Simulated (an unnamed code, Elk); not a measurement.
## unnamed-code LAPW against Elk on SnS₂

```xyz
3
Lattice="3.5983 0.0000 0.0000 -1.7992 3.1162 0.0000 0.0000 0.0000 5.4940" Properties=species:S:1:pos:R:3 pbc="T T T"
Sn    0.0000    0.0000    0.0000
S     1.7992    1.0387    1.4499
S     0.0000    2.0775    4.0441
```

Atoms are numbered in the order listed.

The cell comes from COD entry 7038081, which wasn't checked; take it as a given geometry.

No spin–orbit coupling, which matters for the heavy atoms here.

Levels of theory: DFT, PBE, all-electron LAPW, scalar-relativistic (unnamed code); DFT, PBE, all-electron APW+lo, Dirac cores, scalar-relativistic bands (Elk 11.2.3 with local patches).

For LAPW: a Γ-centred 10×10×6 k mesh, Fermi–Dirac smearing of 0.01 eV, basis error target 1 meV/atom, no spin polarisation. Elk uses a Γ-centred 9×9×5 k mesh, Fermi–Dirac smearing of 0.0272 eV, R·Kmax = 8 on the mean sphere radius, lmax = 10; local orbitals for empty d or f shells were added to the species files.

Levels are in eV from the valence-band top of each run, named by the unnamed code's filling and matched by band index.

```csv
quantity,unnamed code,Elk,difference
band gap (eV),1.098,1.175,+0.077
"third level below zero at A (0.000, 0.000, 0.500)",-1.236,-1.240,-0.004
"highest filled level at A (0.000, 0.000, 0.500)",-0.593,-0.597,-0.004
"lowest empty level at A (0.000, 0.000, 0.500)",3.187,3.174,-0.013
"third empty level at A (0.000, 0.000, 0.500)",4.730,4.727,-0.003
"third level below zero at H (0.333, 0.333, 0.500)",-4.346,-4.353,-0.007
"highest filled level at H (0.333, 0.333, 0.500)",-0.491,-0.494,-0.003
"lowest empty level at H (0.333, 0.333, 0.500)",3.131,3.128,-0.003
"third empty level at H (0.333, 0.333, 0.500)",4.981,4.982,+0.001
"third level below zero at M (0.500, 0.000, 0.000)",-3.182,-3.187,-0.005
"highest filled level at M (0.500, 0.000, 0.000)",-0.584,-0.588,-0.004
"lowest empty level at M (0.500, 0.000, 0.000)",1.605,1.600,-0.005
"third empty level at M (0.500, 0.000, 0.000)",5.308,5.310,+0.002
```

(1) How closely do the listed levels (all under 8 eV) agree, and where least?

Answers

(1) On average within 5 meV; the largest difference is 13 meV, for the lowest empty level at A (0.000, 0.000, 0.500). Mesh, smearing or basis can differ between the runs, so the differences give a measure of numerical error and don't rank the programs.

Wall-clock times with 3 atoms in the input: unnamed code, 45 s on one thread (processor not recorded). The unnamed code was a development build.
